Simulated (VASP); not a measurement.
## ZnCdSeS under changes of volume

One of the cells (25.439 Å³/atom); the others are scaled copies at fixed shape and fractional positions:

```
CELL_PARAMETERS angstrom
4.13473 0.00000 0.00000
-2.06736 3.58078 0.00000
0.00000 0.00000 6.87287
ATOMIC_POSITIONS crystal
Cd 0.00000 0.00000 0.51697
Se 0.33333 0.66667 0.35357
Zn 0.33333 0.66667 0.98950
S 0.00000 0.00000 0.89196
```

The cell comes from a database or a generator and needn't be the stable form of this composition.

| Property | Result |
| --- | --- |
| Program | VASP 6.6.1 |
| Functional | PBE |
| Potentials or basis | VASP PAW PBE potentials, release 64 (Cd, Se, Zn, S) |
| Cutoff | 520 eV |
| k mesh | 8 × 8 × 4 |
| Occupations | fermi-dirac, width 0.05 eV |
| Spin | no spin polarisation |

```csv
volume (Å³/atom),energy over the lowest point (meV/atom),pressure (GPa),gap on the mesh (eV),largest force (eV/Å)
23.444,?,?,?,?
23.943,4.90,2.2,0.69,0.119
24.442,0.00,0.9,0.63,0.075
25.439,1.08,-1.2,0.52,0.055
25.938,6.29,-2.1,0.47,0.077
26.437,14.18,-2.9,0.42,0.098
```

Task: What does the run at 23.444 Å³/atom give?

Result: Energy over the lowest point 14.01 meV/atom; pressure 3.6 GPa; gap on the mesh 0.75 eV; largest force 0.166 eV/Å.

Worked out: A Birch-Murnaghan fit of order 3 (a polynomial in V^(-2/3)) to the other rows has its minimum at 24.85 Å³/atom with B0 = V·E''(V) = 55 GPa and B' = 4.7 at fixed shape and positions, which overstates the stiffness. It gives 14.02 meV/atom at 23.444 Å³/atom, against the run's 14.01, and -dE/dV = 3.7 GPa, against 3.6. A straight line through the other rows of the gap, of slope -2.72 eV per unit of ln V (its deformation potential), extrapolates to 0.75 eV, against the run's 0.75.

Energies are extrapolated to zero smearing.

Spin-orbit coupling on Cd, Se is left out.

Cost: 6 timed runs behind this (PBE equation of state; inputs of 4 atoms) took 41 to 52 s of wall time each (median 46 s), on one MPI rank of AMD EPYC 9R45 (Zen 5). Launch command: `mpirun -np 1 vasp_std > vasp.out`. The hosts were shared with other jobs, which can slow a run.
